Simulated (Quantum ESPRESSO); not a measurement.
CrBr2:

```
Br Cr
1.0
     3.74467   -1.83106    0.00000
     3.74467    1.83106    0.00000
    -0.72685    0.00000    6.46595
Br Cr
2 1
Direct
  0.35423 0.35423 0.76677
  0.64577 0.64577 0.23323
  0.00000 0.00000 0.00000
```

The cell is a database's computed one.

Base run:

```yaml
Program: Quantum ESPRESSO 7.5
Functional: PBEsol
Potentials_or_basis: GBRV 1.5 PBEsol
Cutoff: 612 eV
Density_cutoff: 4898 eV
k_mesh: 6 × 6 × 3
Occupations: fermi-dirac, width 0.05 eV
Spin: collinear spin, ferromagnetic start
Starting_moments: "[0.0, 0.0, 3.0] μB"
```

Its results: band gap on the k mesh 0.54 eV, indirect (least direct gap 0.68 eV); pressure -2.3 GPa; net moment 4.00 μB per cell; site moments Br -0.02; Cr +3.51 μB; largest force 0.382 eV/Å.

Task: The run is repeated on the same cell with these changes: k mesh from 6 × 6 × 3 to 8 × 8 × 4. What comes out?

Result: Band gap on the k mesh 0.39 eV, indirect (least direct gap 0.60 eV); pressure -2.3 GPa; net moment 4.00 μB per cell; site moments Br -0.02; Cr +3.51 μB; largest force 0.382 eV/Å.

Caveats: this functional lacks dispersion, which binds the layers, so the pressure and a relaxed spacing across them are unreliable; the Wannier minimisation didn't converge (some runs); the mesh misses the band edges, which the band path finds closer together (some runs); some levels on the path didn't converge (some runs).

Not every run made on this cell is shown here.

Run times: of two timed runs behind this (inputs of 3 atoms), the shorter needed 6.1 min of wall time and the longer 27 min, on 1 to 2 threads or MPI ranks of Arm Neoverse V1 or Intel Xeon Platinum 8259CL (Skylake/Cascade Lake). Of these: PBEsol band structure, 6.1 min on 2 MPI ranks. The hosts were shared, so the times are rough.
